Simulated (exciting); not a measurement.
# Pb (P6_3/mmc) in exciting: equation of state, part 2 of 2

exciting (release sodium). The steps go on from the part before.

**7. Equation of state, PBE, 30.49 Å³/atom (volume scaled by 1.04)**

input.xml reads:

```xml
<input>
  <title>Pb</title>
  <structure speciespath="./" tshift="false">
    <crystal scale="1">
      <basevect>6.662786402467 0.000000000000 0.000000000000</basevect>
      <basevect>-3.331393201139 5.770142284641 0.000000000000</basevect>
      <basevect>0.000000000000 0.000000000000 10.702579307479</basevect>
    </crystal>
    <species speciesfile="Pb.xml" rmt="2.3">
      <atom coord="0.666666666700 0.333333333300 0.750000000000"/>
      <atom coord="0.333333333300 0.666666666700 0.250000000000"/>
    </species>
  </structure>
  <groundstate do="fromscratch" ngridk="9 9 5" rgkmax="9" gmaxvr="14" lmaxapw="10" lmaxmat="10" lmaxvr="8" xctype="GGA_PBE" stype="Fermi Dirac" swidth="0.00183747" nempty="10" ValenceRelativity="iora*" epsengy="1e-05" epspot="1e-05" maxscl="60" outputlevel="normal"/>
</input>
```

Potentials or basis: all-electron LAPW+lo, shipped species files, valence relativity iora*.

On the command line:

```sh
$ OMP_NUM_THREADS=1 exciting_smp
```

INFO.OUT:

```text
================================================================================
EXCITING SODIUM started
[... 10 lines left out ...]

 Lattice vectors (cartesian) :
      6.6627864025      0.0000000000      0.0000000000
     -3.3313932011      5.7701422846      0.0000000000
      0.0000000000      0.0000000000     10.7025793075

 Reciprocal lattice vectors (cartesian) :
      0.9430266750      0.5444567046     -0.0000000000
      0.0000000000      1.0889134093      0.0000000000
      0.0000000000     -0.0000000000      0.5870720624

 Unit cell volume                           :     411.4630754899
 Brillouin zone volume                      :       0.6028492670

 Species :    1 (Pb)
     parameters loaded from                 :    Pb.xml
     name                                   :    lead
     nuclear charge                         :     -82.00000000
     electronic charge                      :      82.00000000
     atomic mass                            :  377702.49410000
     muffin-tin radius                      :       2.30000000
     # of radial points in muffin-tin       :     450

     atomic positions (lattice) :
       1 :   0.66666667  0.33333333  0.75000000
       2 :   0.33333333  0.66666667  0.25000000

 Total number of atoms per unit cell        :       2

 Spin treatment                             :    spin-unpolarised

 Number of Bravais lattice symmetries       :      24
 Number of crystal symmetries               :      12

 k-point grid                               :       9    9    5
 Total number of k-points                   :      50
 k-point set is reduced with crystal symmetries

 R^MT_min * |G+k|_max (rgkmax)              :       9.00000000
 Species with R^MT_min                      :       1 (Pb)
 Maximum |G+k| for APW functions            :       3.91304348
 Maximum |G| for potential and density      :      14.00000000

 G-vector grid sizes                        :      30    30    48
 Total number of G-vectors                  :   18977

 Maximum angular momentum used for
     APW functions                          :      10
     computing H and O matrix elements      :      10
     potential and density                  :       8
     inner part of muffin-tin               :       2

 Total nuclear charge                       :    -164.00000000
 Total electronic charge                    :     164.00000000
 Total core charge                          :     136.00000000
 Total valence charge                       :      28.00000000

 Number of empty states                     :      10
 Total number of valence states             :      25

 Maximum Hamiltonian size                   :     458
 Maximum number of plane-waves              :     430
 Total number of local-orbitals             :      28

 Exchange-correlation type                  :      20
     Perdew-Burke-Ernzerhof, Phys. Rev. Lett. 77, 3865 (1996)
     Generalised gradient approximation (GGA)

 Smearing scheme                            :    Fermi-Dirac
 Smearing width                             :       0.00183747

 Using multisecant Broyden potential mixing
[... 16 lines left out ...]
+ SCF iteration number :    1                                                  +
++++++++++++++++++++++++++++++++++++++++++++++++++++++++++++++++++++++++++++++++
 Total energy                               :    -41849.70131760
 _______________________________________________________________
 Fermi energy                               :         0.28701896
 Kinetic energy                             :     48747.26583476
 Coulomb energy                             :    -89816.35691660
 Exchange energy                            :      -770.50253518
 Correlation energy                         :       -10.10770058
[... 335 lines left out ...]
 Electron charges :
     core                                   :       136.00000000
     core leakage                           :         0.02459581
     valence                                :        28.00000000
     interstitial                           :         5.86174045
     charge in muffin-tin spheres :
                  atom     1    Pb          :        79.06912978
                  atom     2    Pb          :        79.06912978
     total charge in muffin-tins            :       158.13825955
     total charge                           :       164.00000000

 RMS change in effective potential (target) :  0.209473E-08  ( 0.100000E-04)
 Absolute change in total energy   (target) :  0.961583E-06  ( 0.100000E-04)
 Charge distance                   (target) :  0.246712E-09  ( 0.100000E-04)

++++++++++++++++++++++++++++++++++++++++++++++++++++++++++++++++++++++++++++++++
| Convergency criteria checked for the last 2 iterations                       +
| Convergence targets achieved. Performing final SCF iteration                 +
++++++++++++++++++++++++++++++++++++++++++++++++++++++++++++++++++++++++++++++++
 Total energy                               :    -41857.32237637
 _______________________________________________________________
 Fermi energy                               :         0.26700848
 Kinetic energy                             :     48739.37263730
 Coulomb energy                             :    -89816.02024836
 Exchange energy                            :      -770.56603105
 Correlation energy                         :       -10.10873425

 DOS at Fermi energy (states/Ha/cell)       :        42.26556458

 Electron charges :
     core                                   :       136.00000000
     core leakage                           :         0.02459581
     valence                                :        28.00000000
     interstitial                           :         5.86174045
     charge in muffin-tin spheres :
                  atom     1    Pb          :        79.06912978
                  atom     2    Pb          :        79.06912978
     total charge in muffin-tins            :       158.13825955
     total charge                           :       164.00000000

++++++++++++++++++++++++++++++++++++++++++++++++++++++++++++++++++++++++++++++++
[... 7 lines left out ...]

--------------------------------------------------------------------------------
- CAUTION! Warnings have been written in file WARNING.OUT !                    -
--------------------------------------------------------------------------------
================================================================================
| EXCITING SODIUM stopped                                                      =
================================================================================
```

Results:

```yaml
Free_energy: -1138995.7788 eV
Band_gap_on_the_k_mesh: none (metal or under the smearing width)
All_electrons_inside_the_program's_atomic_spheres: Pb 79.07 (radii Pb 2.3 bohr)
```

Caveat: the log's total energy holds no entropy term; the free energy is that total less TS from the occupations.

**8. Equation of state, PBE, 31.07 Å³/atom (volume scaled by 1.06)**

Changes to input.xml since step 7:

```diff
@@ -4,5 +4,5 @@
     <crystal scale="1">
-      <basevect>6.662786402467 0.000000000000 0.000000000000</basevect>
-      <basevect>-3.331393201139 5.770142284641 0.000000000000</basevect>
-      <basevect>0.000000000000 0.000000000000 10.702579307479</basevect>
+      <basevect>6.705225676565 0.000000000000 0.000000000000</basevect>
+      <basevect>-3.352612838283 5.806895774208 0.000000000000</basevect>
+      <basevect>0.000000000000 0.000000000000 10.770750440243</basevect>
     </crystal>
```

On the command line:

```sh
$ OMP_NUM_THREADS=1 exciting_smp
```

Results (log left out):

- Free energy: -1138995.7914 eV
- Band gap on the k mesh: none (metal or under the smearing width)
- All electrons inside the program's atomic spheres: Pb 79.06 (radii Pb 2.3 bohr)

Caveat: the log's total energy holds no entropy term; the free energy is that total less TS from the occupations.

**9. Equation of state, PBE**

Potentials or basis: all-electron LAPW+lo, shipped species files, valence relativity iora*.

This step only gathers the single runs of the series.

Results:

```yaml
Equilibrium_volume: outside the volumes run
```

Energy against volume, from the lowest point:
| volume (Å³/atom) | energy (meV/atom) |
| --- | --- |
| 27.555 | 95.68 |
| 28.141 | 68.22 |
| 28.727 | 46.43 |
| 29.314 | 28.91 |
| 29.900 | 15.85 |
| 30.486 | 6.33 |
| 31.073 | 0.00 |

Caveat: the minimum lies near or beyond the end of the volumes run.
